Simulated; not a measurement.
# InCuO2: the cost of one run

Program: an electronic-structure code. Level of theory: DFT r2SCAN, PAW, plane waves, scalar-relativistic. These are calculated values, not measurements.

A COD entry behind a cell of this session may itself be a prediction, so a difference from it is no test against experiment.

## (1) The structure to begin with

Symmetry: P6_3/mmc, No. 194, hexagonal system. The conventional cell has a = 3.383 Å, b = 3.383 Å, c = 11.550 Å, α = 90.00°, β = 90.00°, γ = 120.00°. In (site symmetry -3m) is surrounded by 6 O at 2.22 Å. Around Cu (site symmetry -6m2) lie 2 O at 1.83 Å. O (site symmetry 3m) has 1 Cu at 1.83 Å and 3 In at 2.22 Å as nearest neighbours.

As a file:

```xyz
8
Lattice="3.3831 0.0000 0.0000 -1.6915 2.9299 0.0000 0.0000 0.0000 11.5505" Properties=species:S:1:pos:R:3 pbc="T T T"
In    0.0000    0.0000    0.0000
In    0.0000    0.0000    5.7752
Cu    0.0000    1.9532    2.8876
Cu    1.6915    0.9766    8.6629
O     0.0000    1.9532    1.0615
O     1.6915    0.9766    6.8367
O     0.0000    1.9532    4.7138
O     1.6915    0.9766   10.4890
```

Atoms are counted from 1 in the order of input.yaml (O8 and so on).

The first starts: parallel moments, plain SCF; opposed moments +-, plain SCF; no spin polarisation; spin on, no moments given (the program may seed its own), plain SCF. What is tried next depends on their ends.

“Plain SCF” means no search for lower states. Ends within 0.2 meV/atom and 0.1 μB count as one state.

The total moment includes the space between the atomic spheres.

## (2) Parallel moments, plain SCF

Contents of input.yaml:

```yaml
crystal:
  lattice:
    - [3.38309976, 0.0, 0.0]
    - [-1.69154988, 2.92985034, 0.0]
    - [0.0, 0.0, 11.5505]
  atoms:
    - { symbol: In, position: [0.0, 0.0, 0.0] }
    - { symbol: In, position: [0.0, 0.0, 0.5] }
    - { symbol: Cu, position: [0.33333333, 0.66666667, 0.25], spin: 1.0 }
    - { symbol: Cu, position: [0.66666667, 0.33333333, 0.75], spin: 1.0 }
    - { symbol: O, position: [0.33333333, 0.66666667, 0.0919] }
    - { symbol: O, position: [0.66666667, 0.33333333, 0.5919] }
    - { symbol: O, position: [0.33333333, 0.66666667, 0.4081] }
    - { symbol: O, position: [0.66666667, 0.33333333, 0.9081] }
magnetization:
  spin_polarized: true
hamiltonian:
  xc: r2scan
  pseudopotentials: { kind: paw }
basis:
  ecutwfc: 500
kpoints:
  mp_grid: { grid: [6, 6, 2] }
scf:
  occupations: { method: fermi_dirac, width: 0.05 }
  lower_state_search: "off"
output:
  forces: true
  stress: true
```

Q: Estimate wall time and peak memory on 2 threads of an x86-64 CPU, shared host.

About 67 s, with a peak of 0.78 GiB.
